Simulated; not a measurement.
**LiO: convergence with smearing width**

Input of the first run (smearing width 0.3 eV); the others differ in this setting and in those tied to it:

input.yaml

```yaml
crystal:
  lattice:
    - [2.671606, 0.0, 0.0]
    - [0.0, 2.671606, 0.0]
    - [0.0, 0.0, 2.131882]
  atoms:
    - { symbol: O, position: [0.502576, 0.487004, 0.494233] }
    - { symbol: Li, position: [0.01446, 0.016386, -0.017977] }
hamiltonian:
  xc: pbe
  pseudopotentials: { kind: paw, source: jth }
kpoints:
  mp_grid: { grid: [7, 7, 9] }
scf:
  occupations: { method: cold, width: 0.3 }
output:
  forces: true
  stress: true
  eigenvalues: true
```

Potentials or basis: JTH PAW.

Run with:

```console
$ dft run input.yaml --threads 2 --pin off --max-ram 5632MiB --backend cpu --events-out ev --progress --plain --runs-dir out
```

The cell isn't the ideal one: atoms moved at random, drawn with an rms of 0.05 Å.

The cell comes from a database or a generator and needn't be the stable form of this composition.

Hardware: 2 threads of Arm Neoverse V1, with other jobs on the host.

Problem. The values tried are 0.3 eV, 0.2 eV, 0.15 eV, 0.1 eV, 0.05 eV, 0.025 eV, 0.01 eV, 0.005 eV, loosest first. From which on does the energy stay within 1 meV/atom of the tightest run that finished?

Solution. From 0.2 eV on.

```csv
smearing width,"energy less the tightest run, at zero smearing (meV/atom)",pressure (GPa),SCF cycles,CPU time (s),peak memory (GiB)
0.3 eV,-1.15,-0.88,7,21,0.5
0.2 eV,-0.77,-0.80,7,19,0.5
0.15 eV,-0.36,-0.79,7,17,0.5
0.1 eV,-0.13,-0.79,7,18,0.5
0.05 eV,-0.13,-0.80,7,19,0.5
0.025 eV,-0.05,-0.80,7,20,0.5
0.01 eV,-0.01,-0.80,8,19,0.5
0.005 eV,0.00,-0.80,10,20,0.5
```

Against the tightest run, the pressure stays within 0.1 GPa from 0.3 eV on. Narrower smearing needs a denser k mesh, so at a fixed mesh the narrowest width isn't the most accurate. The tightest run that finished is the yardstick and may itself not be fully converged.

Caveat, for the tightest run too: an odd number of electrons without spin polarisation forces a metal; a magnetic or distorted state may lie lower.
